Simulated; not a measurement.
Crystal: ScF3.

```
Sc F
1.0
     4.01245    0.00000    0.00000
     0.00000    4.01245    0.00000
     0.00000    0.00000    4.01245
Sc F
1 3
Cartesian
  0.0000 0.0000 0.0000
  0.0000 0.0000 2.0062
  0.0000 2.0062 0.0000
  2.0062 0.0000 0.0000
```

Base run:

- Program: an electronic-structure code
- Functional: PBE
- Potentials or basis: all-electron LAPW, scalar-relativistic
- Cutoff: 338 eV (chosen from the basis error)
- Basis error allowed: 0.003 eV/atom
- k mesh: 4 × 4 × 4
- Occupations: fermi-dirac, width 0.03 eV
- Spin: no spin polarisation

Its results: band gap on the k mesh 6.34 eV, indirect (least direct gap 6.87 eV); pressure 3.7 GPa.

Task: The run is repeated on the same cell with these changes: basis error allowed from 0.003 eV/atom to 0.002 eV/atom; k mesh from 4 × 4 × 4 to 3 × 3 × 3. What comes out?

Result: Band gap on the k mesh 6.48 eV, indirect (least direct gap 6.85 eV); pressure 3.8 GPa.

Caveats: some runs use coarse meshes; an odd mesh through Γ misses points on the zone boundary, where band edges often lie (some runs).

Of two timed runs behind this (PBE single point; inputs of 4 atoms), the shorter took 1.3 s of wall time and the longer 2.8 s, on 2 threads of AMD EPYC 9R45 (Zen 5) or Intel Xeon 6975P-C (Granite Rapids). The hosts were shared, so the times are rough. The program was a development build.
